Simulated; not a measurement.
## Cs2SiF6: settings compared

Input:

```yaml
crystal:
  lattice:
    - [0.0, 4.491425, 4.491425]
    - [4.491425, 0.0, 4.491425]
    - [4.491425, 4.491425, 0.0]
  atoms:
    - { symbol: Si, position: [0.0, 0.0, 0.0] }
    - { symbol: Cs, position: [0.25, 0.25, 0.25] }
    - { symbol: Cs, position: [0.75, 0.75, 0.75] }
    - { symbol: F, position: [0.79, 0.21, 0.21] }
    - { symbol: F, position: [0.21, 0.79, 0.21] }
    - { symbol: F, position: [0.21, 0.79, 0.79] }
    - { symbol: F, position: [0.79, 0.21, 0.79] }
    - { symbol: F, position: [0.21, 0.21, 0.79] }
    - { symbol: F, position: [0.79, 0.79, 0.21] }
  symmetry: { tolerance: 0.0003 }
kpoints:
  mp_grid: { grid: [4, 4, 4], shift: [0, 0, 0] }
magnetization:
  spin_polarized: false
scf:
  occupations: { method: fermi_dirac }
hamiltonian:
  pseudopotentials: { kind: paw }
  xc: pbesol
basis:
  ecutwfc: 420
output:
  forces: true
  stress: true
  eigenvalues: true
  write_density: true
  write_potential: true
  elf: true
  volumetric_format: npy
```

The command:

```bash
dft run input.yaml --threads 1 --pin off --max-ram 2560MiB --backend cpu --events-out ev --progress --plain --runs-dir out
```

Origin of the cell: a database entry, scaled a little.

The smearing width isn't typed, so it takes its default of 0.1 eV.

Output of this run (shortened):

```
Pseudopotentials: kind: paw
Pseudopotential: Si, paw, valence charge 4, recommended cutoff 420 eV (normal), Si.paw
Pseudopotential: Cs, paw, valence charge 9, recommended cutoff 420 eV (normal), Cs.paw
Pseudopotential: F, paw, valence charge 7, recommended cutoff 420 eV (normal), F.paw
Functional definition: PBEsol
  exchange = pbesol_x
  correlation = pbesol_c
Crystal: 9 atoms, lattice volume = 181.210 Å³
Basis set: ecut = 420 eV, 3527 PW (Γ), exchange–correlation on 90×90×90 points (8 copies of the dense FFT grid, shifted against one another)
Bands: 41, of which v1, the nominal top of the filled ones, is band 32 counted from 1 (31 counted from 0)
Symmetry: 48 space group operations
Space group: Fm-3m (ITA 225), of the structure as read, at distance tolerance 1.7e-3 Å
k-points: 8 of 64
[… 8 lines left out …]
Initial density: superposition of atomic densities (neutral atoms: chi_scale 0, normalization atom), corrected by the library's trained network
Functional: x = pbesol(κ = 0.804, μ = 0.123457), c = pbesol(β = 0.046)
SCF iter   1: F=—  HF=-16606.049682 eV  Δρ=1.03e-2  dr2=1.23e-1  defer=4
SCF iter   2: F=—  HF=-16606.015850 eV  Δρ=2.26e-3  dr2=3.96e-3  defer=23
SCF iter   3: F=—  HF=-16606.015114 eV  Δρ=5.71e-4  dr2=3.79e-4  defer=23
SCF iter   4: F=—  HF=-16606.015327 eV  Δρ=7.85e-5  dr2=9.13e-6  defer=23
SCF iter   5: F=—  HF=-16606.015423 eV  Δρ=2.85e-5  dr2=8.27e-7  defer=23
SCF iter   6: F=-16606.015423 eV  HF=-16606.015423 eV  Δρ=5.12e-6  dr2=6.55e-8
SCF 1 converged in 6 iterations: F = -16606.015423 eV  dr2 = 6.55e-8
SCF converged after 6 iterations
Free energy (F): -16606.015423 eV
Harris-Foulkes:  -16606.015423 eV  (|F-HF|=5.18e-8)
Internal energy: -16606.015423 eV  (E = F + TS)
E sigma→0 (E₀):  -16606.015423 eV
Fermi energy:    3.403427 eV
--- Per-component energies (eV) ---
  E_band       = -381.929542
  E_kinetic    = 1556.295395
  E_local      = -4865.187563  (includes V_loc(G=0)·N_el)
  E_nonlocal   = 522.168940
  E_hartree    = 1874.379891
  E_xc         = -870.973462
  E_vxc        = -906.619565  (∫ρ·V_xc dr)
  E_paw        = -11624.681686  (= ΣΔE_a)
  E_vpaw       = -437.358619  (= ΣTr[D̂ρ^β])
  E_aug_tail   = 0.012071  (compensation charges beyond the density's cutoff)
  E_ewald      = -3198.603547
  E_core_change = 0.574537  (= ΣΔE_core)
  E_smearing   = -0.000000  (= −TS)
  Σ components = -16606.015423   (vs F -16606.015423, Δ=0.00e0)
--- Forces (eV/Å), atoms counted from 1 ---
  atom   1  Si     0.000000     0.000000     0.000000
  atom   2  Cs    -0.000000     0.000000     0.000000
  atom   3  Cs     0.000000     0.000000    -0.000000
  atom   4  F     -2.925250    -0.000000    -0.000000
  atom   5  F      0.000000    -2.925250    -0.000000
  atom   6  F      2.925250     0.000000     0.000000
  atom   7  F     -0.000000     2.925250    -0.000000
  atom   8  F      0.000000    -0.000000    -2.925250
  atom   9  F     -0.000000    -0.000000     2.925250
  max |Σ_I F_I| component: 1.33e-15 eV/Å
--- Stress (GPa, compression-positive) ---
       -9.716840       0.000000       0.000000
        0.000000      -9.716840       0.000000
        0.000000      -0.000000      -9.716840
  P = ⅓ Tr σ = -9.7168 GPa (-97.168 kbar)
```

The same input was run again with these changes:

1. `scf.occupations.width` default → 0.025; `scf.occupations.method` fermi_dirac → gaussian
2. `kpoints.mp_grid.grid` [4, 4, 4] → [1, 1, 1]; `kpoints.mp_grid.shift` [0, 0, 0] → [0.5, 0.5, 0.5]
3. `scf.algorithm` default → density_mixing; `crystal.symmetry` { tolerance: 0.0003 } → { detect: false }
4. `accuracy` default → medium

```
 run        end  SCF iterations  P (GPa)  max force component (eV/Å)  gap on mesh (eV)  moment (μB)  ΔE(σ→0) (meV/atom)
base  converged               6    -9.72                       2.925              5.91            –                   0
   1  converged               6    -9.72                       2.925              5.91            –                0.00
   2  converged               7    -9.72                       2.929              6.73            –               -0.55
   3  converged               8    -9.72                       2.925              5.91            –                0.00
   4  converged               6    -9.72                       2.925              5.91            –                0.00
```

Energies are compared only where functional, datasets, charge and starting cell are the same.

Caveats of the base run: the database entry stands far from equilibrium and may be faulty.

Time of the base run: 9.5 s on 1 thread of AMD EPYC 7R43 64-Core Processor (Zen 3), on a shared host, peak memory 0.48 GiB, from the program's own first density.
